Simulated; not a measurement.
# CuO (Tenorite) (C2/c): notebook, part 2 of 2

## (5) Single point, PBE

The input, input.yaml:

```yaml
crystal:
  lattice:
    - [2.34185, -1.7113, 0.0]
    - [2.34185, 1.7113, 0.0]
    - [-0.8500274268, 0.0, 5.0578693947]
  atoms:
    - { symbol: Cu, position: [0.5, 0.0, 0.5] }
    - { symbol: Cu, position: [0.0, 0.5, 0.0] }
    - { symbol: O, position: [0.4184, 0.5816, 0.75] }
    - { symbol: O, position: [0.5816, 0.4184, 0.25] }
hamiltonian:
  xc: pbe
  pseudopotentials: { kind: paw }
kpoints:
  mp_grid: { grid: [10, 10, 5] }
scf:
  occupations: { method: gaussian, width: 0.015 }
output:
  forces: true
  stress: true
  eigenvalues: true
  write_density: true
  write_potential: true
  elf: true
  volumetric_format: npy
```

Potentials or basis: built-in PAW.

On the command line:

```
> dft run input.yaml --threads 2 --pin off --max-ram 5632MiB --backend cpu --events-out ev --progress --plain --runs-dir out
```

Log:

```text
Warning: RAYON_NUM_THREADS=2 ignored (pool sized by the plan → 2); use --threads N
Engine: dft, x86_64-unknown-linux-gnu
Pseudopotentials: kind: paw
Pseudopotential: Cu, paw, valence charge 19, recommended cutoff 420 eV (normal), Cu.paw
Pseudopotential: O, paw, valence charge 6, recommended cutoff 420 eV (normal), O.paw
Functional definition: PBE
  parameter kappa = 0.804
  parameter beta = 0.06672455060314922
  exchange = pbe_x(kappa = kappa, mu = beta*pi^2/3)
  correlation = pbe_c(beta = beta)
Crystal: 4 atoms, lattice volume = 40.540 Å³
Basis set: ecut = 420 eV, 787 PW (Γ), exchange–correlation on 40×40×72 points (8 copies of the dense FFT grid, shifted against one another)
Bands: 30, of which v1, the nominal top of the filled ones, is band 25 counted from 1 (24 counted from 0)
Symmetry: 4 space group operations
Space group: C2/c (ITA 15), of the structure as read, at distance tolerance 3.4e-5 Å
k-points: 141 of 500
Non-local potential: Cu, projectors of the file, l = 0: 3, l = 1: 2, l = 2: 3, l = 3: 1
Non-local potential: O, projectors of the file, l = 0: 2, l = 1: 2, l = 2: 1
PAW form: soft (Blöchl's): semilocal exchange-correlation on the pseudo side does not see the compensation charge
PAW one-centre angular grid: Cu, 590 points (default); XC on 64 Gauss nodes
PAW one-centre angular grid: O, 110 points (default); XC on 64 Gauss nodes
Initial density: superposition of atomic densities (neutral atoms: chi_scale 0, normalization atom), corrected by the library's trained network
Initial wavefunctions: pseudopotential atomic-orbital guess
Functional: x = pbe(κ = 0.804, μ = 0.2195149727645171), c = pbe(β = 0.06672455060314922)
SCF iter   1: F=—  HF=-14382.350673 eV  |F-HF|=—  |Δ(HF+E_count)|=         —  Δρ=5.21e-3  dr2=2.68e-3  ethr=1.77e-3  ⟨swp⟩=5.0  Hψ=15021  notcnv=0
preconditioner: auto → Kerker (q_TF=auto, 2.825 Å⁻¹)  [metal: Δε(μ)=0.008 eV  Ē_g=11.246 eV  σ=0.015 eV  W_gap=0.27  n_scr=20 (ndim 8)  ℏωp=34.0 eV  f_vac=0.000  D(μ)=1.97/eV (n_scr^D=20)]
SCF iter   2: F=—  HF=-14382.350028 eV  |F-HF|=—  |Δ(HF+E_count)|=   6.45e-4  Δρ=2.58e-3  dr2=8.13e-4  ethr=5.37e-6  ⟨swp⟩=2.0  Hψ=8299  notcnv=0  defer=82
SCF iter   3: F=—  HF=-14382.349828 eV  |F-HF|=—  |Δ(HF+E_count)|=   2.01e-4  Δρ=3.86e-4  dr2=4.75e-5  ethr=1.63e-6  ⟨swp⟩=2.0  Hψ=7024  notcnv=0  defer=82
SCF iter   4: F=—  HF=-14382.349843 eV  |F-HF|=—  |Δ(HF+E_count)|=   1.50e-5  Δρ=1.43e-4  dr2=7.03e-6  ethr=9.50e-8  ⟨swp⟩=2.1  Hψ=6545  notcnv=0  defer=82
SCF iter   5: F=—  HF=-14382.349844 eV  |F-HF|=—  |Δ(HF+E_count)|=   9.37e-7  Δρ=7.13e-5  dr2=1.21e-6  ethr=1.41e-8  ⟨swp⟩=2.5  Hψ=6581  notcnv=0  defer=82
SCF iter   6: F=—  HF=-14382.349844 eV  |F-HF|=—  |Δ(HF+E_count)|=   3.03e-8  Δρ=3.67e-5  dr2=3.72e-7  ethr=2.43e-9  ⟨swp⟩=2.0  Hψ=7478  notcnv=0  defer=82
SCF iter   7: F=-14382.349844 eV  HF=-14382.349844 eV  |F-HF|=1.10e-8  |Δ(HF+E_count)|=   7.64e-8  Δρ=8.60e-6  dr2=2.82e-8  ethr=2.00e-10  ⟨swp⟩=8.2  Hψ=27084  notcnv=0
SCF 1 converged in 7 iterations: F = -14382.349844 eV  dr2 = 2.82e-8
SCF converged after 7 iterations
Free energy (F): -14382.349844 eV
Harris-Foulkes:  -14382.349844 eV  (|F-HF|=1.10e-8)
Internal energy: -14382.349569 eV  (E = F + TS)
E sigma→0 (E₀):  -14382.349706 eV
Entropy (-TS):   -0.000275 eV (-0.069 meV/atom)
Fermi energy:    12.249971 eV
--- Per-component energies (eV) ---
  E_band       = -854.289398
  E_kinetic    = 943.173876
  E_local      = -9663.212465  (includes V_loc(G=0)·N_el)
  E_nonlocal   = 879.138506
  E_hartree    = 4186.595183
  E_xc         = -323.943545
  E_vxc        = -415.866469  (∫ρ·V_xc dr)
  E_paw        = -3639.778759  (= ΣΔE_a)
  E_vpaw       = -970.704548  (= ΣTr[D̂ρ^β])
  E_aug_tail   = 0.005569  (compensation charges beyond the density's cutoff)
  E_ewald      = -6764.327933
  E_smearing   = -0.000275  (= −TS)
  E_closure    = 0.000000  (closes the sum)
  Σ components = -14382.349844   (vs F -14382.349844, Δ=0.00e0)
--- Forces (eV/Å), atoms counted from 1 ---
  atom   1  Cu    -0.00000000     0.00000000     0.00000000
  atom   2  Cu    -0.00000000    -0.00000000    -0.00000000
  atom   3  O      0.00000000    -0.26237333    -0.00000000
  atom   4  O      0.00000000     0.26237333     0.00000000
  max |Σ_I F_I| component: 1.89e-29 eV/Å
--- Stress (GPa, compression-positive) ---
        5.467291      -0.000000      -1.297995
       -0.000000       6.897096       0.000000
       -1.297998       0.000000       4.682997
  P = ⅓ Tr σ = 5.6825 GPa (56.825 kbar)
--- Band table (eV; the first three rows and the last of 141) ---
  k-point 0: bands = ["-100.3353", "-100.3347", "-57.8703", "-57.8701", "-57.8378", "-57.8292", "-57.4244", "-57.4238", "-7.7321", "-6.3954", "4.0447", "6.6589", "7.0570", "8.9308", "9.1070", "9.1149", "9.1797", "9.2718", "9.5461", "9.6354", "9.8691", "10.0357", "10.0951", "10.5894", "12.4589", "13.1958", "13.9430", "18.2475", "20.3785", "25.5750"]
  k-point 1: bands = ["-100.3353", "-100.3348", "-57.8703", "-57.8701", "-57.8370", "-57.8300", "-57.4243", "-57.4239", "-7.6243", "-6.5489", "4.4251", "6.7401", "7.0870", "8.3181", "8.5874", "8.6475", "9.2913", "9.4771", "9.7343", "9.7492", "9.9675", "10.1563", "10.3383", "10.4846", "12.4272", "13.0402", "14.4763", "17.6933", "21.2136", "25.6164"]
  k-point 2: bands = ["-100.3351", "-100.3349", "-57.8702", "-57.8701", "-57.8348", "-57.8322", "-57.4242", "-57.4240", "-7.3260", "-6.9189", "5.4523", "6.8420", "6.9460", "7.1361", "8.2109", "8.2702", "9.4500", "9.5434", "9.8127", "9.8808", "9.9389", "10.1522", "10.6084", "10.7212", "12.3980", "12.6699", "15.5810", "16.7066", "22.9211", "24.8660"]
  k-point 140: bands = ["-100.3337", "-100.3336", "-57.8834", "-57.8822", "-57.8340", "-57.8321", "-57.4329", "-57.4321", "-6.3279", "-6.2170", "5.3731", "5.8830", "6.5761", "6.6611", "7.0366", "7.4252", "9.4063", "9.6973", "9.9888", "10.0085", "10.5130", "10.5246", "10.9112", "11.0055", "11.5645", "12.2137", "16.8652", "18.0357", "20.8826", "21.5766"]
```

rho_z.tsv:

```text
# z_ang	rho[e/angstrom^3]
# format = dft-planar-average/11
# lattice	2.341850000	-1.711300000	0.000000000
# lattice	2.341850000	1.711300000	0.000000000
# lattice	-0.850027427	0.000000000	5.057869395
# sites	4
# site	29	0.745911287	-0.855650000	2.528934697
# site	29	1.170925000	0.855650000	0.000000000
# site	8	1.704329430	0.279284160	3.793402046
# site	8	2.129343143	-0.279284160	1.264467349
0.000000	3.342891e0
0.142467	2.846326e0
0.284933	1.831913e0
0.427400	1.018963e0
0.569867	6.157746e-1
0.712333	5.072405e-1
[... 28 lines left out ...]
4.843867	1.831913e0
4.986333	2.846326e0
```

v_z.tsv:

```text
# z_ang	v_es[eV]	v_tot[eV]
# format = dft-planar-average/11
# xc	pbe
# density_cutoff_ev	1680
# datasets	Cu=:simpson_from_first_knot:soft	O=:simpson_from_first_knot:soft
# lattice	2.341850000	-1.711300000	0.000000000
# lattice	2.341850000	1.711300000	0.000000000
# lattice	-0.850027427	0.000000000	5.057869395
# sites	4
# site	29	0.745911287	-0.855650000	2.528934697
# site	29	1.170925000	0.855650000	0.000000000
# site	8	1.704329430	0.279284160	3.793402046
# site	8	2.129343143	-0.279284160	1.264467349
0.000000	8.249978e-1	-1.107489e1
0.142467	1.249576e0	-1.053801e1
0.284933	2.521753e0	-8.986711e0
0.427400	4.622571e0	-6.602132e0
0.569867	7.033052e0	-4.059810e0
0.712333	8.366459e0	-2.788612e0
[... 28 lines left out ...]
4.843867	2.521753e0	-8.986711e0
4.986333	1.249576e0	-1.053801e1
```

It took 10 s on 2 threads of Intel Xeon at 2.50GHz (Skylake/Cascade Lake), shared host; peak memory 0.44 GiB.

Results:

| Property | Result |
| --- | --- |
| Free energy | -14382.3498 eV |
| Pressure | 5.7 GPa |
| Largest force | 0.262 eV/Å |
| Band gap on the k mesh | none (metal or under the smearing width) |

Forces on the atoms (eV/Å):
```
Cu   0.000  0.000  0.000
Cu   0.000  0.000  0.000
O    0.000 -0.262  0.000
O    0.000  0.262  0.000
```

Stress tensor (GPa, compression positive):
```
 5.47  0.00 -1.30
 0.00  6.90  0.00
-1.30  0.00  4.68
```

Caveat: the pressure holds a Pulay correction of +0.7 GPa for the finite cutoff; the run has no spin polarisation; semilocal functionals often make such compounds metallic where correlation or magnetic order opens a gap, which also shifts bond lengths.

## (6) Single point, PBE

input.yaml: that of step 5 with these lines changed.

```diff
@@ -16,3 +16,3 @@
 scf:
-  occupations: { method: gaussian, width: 0.015 }
+  occupations: { method: gaussian, width: 0.016 }
 output:
@@ -21,5 +21 @@
   eigenvalues: true
-  write_density: true
-  write_potential: true
-  elf: true
-  volumetric_format: npy
```

Potentials or basis: built-in PAW.

On the command line:

```
> dft run input.yaml --threads 2 --pin off --max-ram 5632MiB --backend cpu --events-out ev --progress --plain --runs-dir out
```

Log:

```text
Warning: RAYON_NUM_THREADS=2 ignored (pool sized by the plan → 2); use --threads N
[... 9 set-up lines as earlier in the session ...]
Crystal: 4 atoms, lattice volume = 40.540 Å³
Basis set: ecut = 420 eV, 787 PW (Γ), exchange–correlation on 40×40×72 points (8 copies of the dense FFT grid, shifted against one another)
Bands: 30, of which v1, the nominal top of the filled ones, is band 25 counted from 1 (24 counted from 0)
[... 2 set-up lines as earlier in the session ...]
k-points: 141 of 500
[... 1 set-up line as earlier in the session ...]
[... 18 lines left out ...]
Free energy (F): -14382.349863 eV
Harris-Foulkes:  -14382.349863 eV  (|F-HF|=1.10e-8)
Internal energy: -14382.349544 eV  (E = F + TS)
E sigma→0 (E₀):  -14382.349704 eV
Entropy (-TS):   -0.000318 eV (-0.080 meV/atom)
Fermi energy:    12.249777 eV
--- Per-component energies (eV) ---
  E_band       = -854.289359
  E_kinetic    = 943.173920
  E_local      = -9663.212636  (includes V_loc(G=0)·N_el)
  E_nonlocal   = 879.138685
  E_hartree    = 4186.595301
  E_xc         = -323.943559
  E_vxc        = -415.866486  (∫ρ·V_xc dr)
  E_paw        = -3639.778892  (= ΣΔE_a)
  E_vpaw       = -970.704792  (= ΣTr[D̂ρ^β])
  E_aug_tail   = 0.005569  (compensation charges beyond the density's cutoff)
  E_ewald      = -6764.327933
  E_smearing   = -0.000318  (= −TS)
  E_closure    = -0.000000  (closes the sum)
  Σ components = -14382.349863   (vs F -14382.349863, Δ=0.00e0)
--- Forces (eV/Å), atoms counted from 1 ---
  atom   1  Cu    -0.00000000    -0.00000000     0.00000000
  atom   2  Cu     0.00000000     0.00000000    -0.00000000
  atom   3  O      0.00000000    -0.26222265    -0.00000000
  atom   4  O      0.00000000     0.26222265     0.00000000
  max |Σ_I F_I| component: 1.58e-29 eV/Å
--- Stress (GPa, compression-positive) ---
        5.466198      -0.000000      -1.296074
       -0.000000       6.897835       0.000000
       -1.296077       0.000000       4.684404
  P = ⅓ Tr σ = 5.6828 GPa (56.828 kbar)
--- Band table (eV; the first three rows and the last of 141) ---
  k-point 0: bands = ["-100.3353", "-100.3347", "-57.8703", "-57.8700", "-57.8378", "-57.8292", "-57.4244", "-57.4238", "-7.7321", "-6.3954", "4.0447", "6.6589", "7.0570", "8.9308", "9.1070", "9.1149", "9.1798", "9.2718", "9.5460", "9.6354", "9.8691", "10.0357", "10.0951", "10.5894", "12.4589", "13.1958", "13.9430", "18.2475", "20.3785", "25.5750"]
  k-point 1: bands = ["-100.3353", "-100.3348", "-57.8703", "-57.8701", "-57.8370", "-57.8301", "-57.4243", "-57.4239", "-7.6243", "-6.5489", "4.4251", "6.7401", "7.0870", "8.3181", "8.5874", "8.6475", "9.2913", "9.4771", "9.7343", "9.7492", "9.9675", "10.1563", "10.3383", "10.4846", "12.4272", "13.0402", "14.4763", "17.6934", "21.2136", "25.6164"]
  k-point 2: bands = ["-100.3351", "-100.3349", "-57.8702", "-57.8701", "-57.8349", "-57.8322", "-57.4242", "-57.4240", "-7.3260", "-6.9189", "5.4523", "6.8419", "6.9460", "7.1361", "8.2109", "8.2702", "9.4500", "9.5434", "9.8127", "9.8808", "9.9389", "10.1522", "10.6084", "10.7213", "12.3980", "12.6699", "15.5810", "16.7065", "22.9211", "24.8660"]
  k-point 140: bands = ["-100.3337", "-100.3336", "-57.8834", "-57.8821", "-57.8340", "-57.8322", "-57.4329", "-57.4320", "-6.3279", "-6.2170", "5.3731", "5.8829", "6.5761", "6.6611", "7.0366", "7.4253", "9.4063", "9.6974", "9.9888", "10.0085", "10.5130", "10.5246", "10.9112", "11.0055", "11.5645", "12.2137", "16.8653", "18.0357", "20.8826", "21.5766"]
```

It took 8.1 s on 2 threads of Intel Xeon at 2.50GHz (Skylake/Cascade Lake), shared host; peak memory 0.43 GiB.

What came out:

```yaml
Free_energy: -14382.3499 eV
Pressure: 5.7 GPa
Largest_force: 0.262 eV/Å
Band_gap_on_the_k_mesh: none (metal or under the smearing width)
```

Forces in eV/Å, atoms in the order of the input:
```
Cu   0.000  0.000  0.000
Cu   0.000  0.000  0.000
O    0.000 -0.262  0.000
O    0.000  0.262  0.000
```

Levels at points of the mesh, in eV from the Fermi level:
| k point | band 22 | band 23 | band 24 | band 25 | band 26 | band 27 | band 28 | band 29 |
| --- | --- | --- | --- | --- | --- | --- | --- | --- |
| (0.00, 0.00, 0.00) | -2.21 | -2.15 | -1.66 | 0.21 | 0.95 | 1.69 | 6.00 | 8.13 |
| (0.00, -0.50, 0.00) | -1.60 | -1.52 | -1.41 | 0.01 | 0.26 | 4.83 | 6.27 | 6.92 |
| (-0.50, -0.50, 0.00) | -2.12 | -1.65 | -1.21 | -0.66 | 1.07 | 3.31 | 7.07 | 8.46 |

Caveat: the pressure holds a Pulay correction of +0.7 GPa for the finite cutoff; the run has no spin polarisation; semilocal functionals often make such compounds metallic where correlation or magnetic order opens a gap, which also shifts bond lengths.

## (7) Summary

| smearing | gap on the mesh (eV) | pressure (GPa) | largest force (eV/Å) |
| --- | --- | --- | --- |
| gaussian 0.012 eV | none | 5.7 | 0.26 |
| gaussian 0.013 eV | none | 5.7 | 0.26 |
| gaussian 0.014 eV | none | 5.7 | 0.26 |
| gaussian 0.015 eV | none | 5.7 | 0.26 |
| gaussian 0.016 eV | none | 5.7 | 0.26 |

Alike in all rows: task single point; level PBE; potentials or basis built-in PAW; no spin polarisation; cell as given; k mesh 10 × 10 × 5; cutoff (eV) 420.

Every run on the cell as given and a fine mesh finds a metal.

Caveats: the run has no spin polarisation; semilocal functionals often make such compounds metallic where correlation or magnetic order opens a gap, which also shifts bond lengths.

Absolute energies hang on the potentials; compare differences alone.
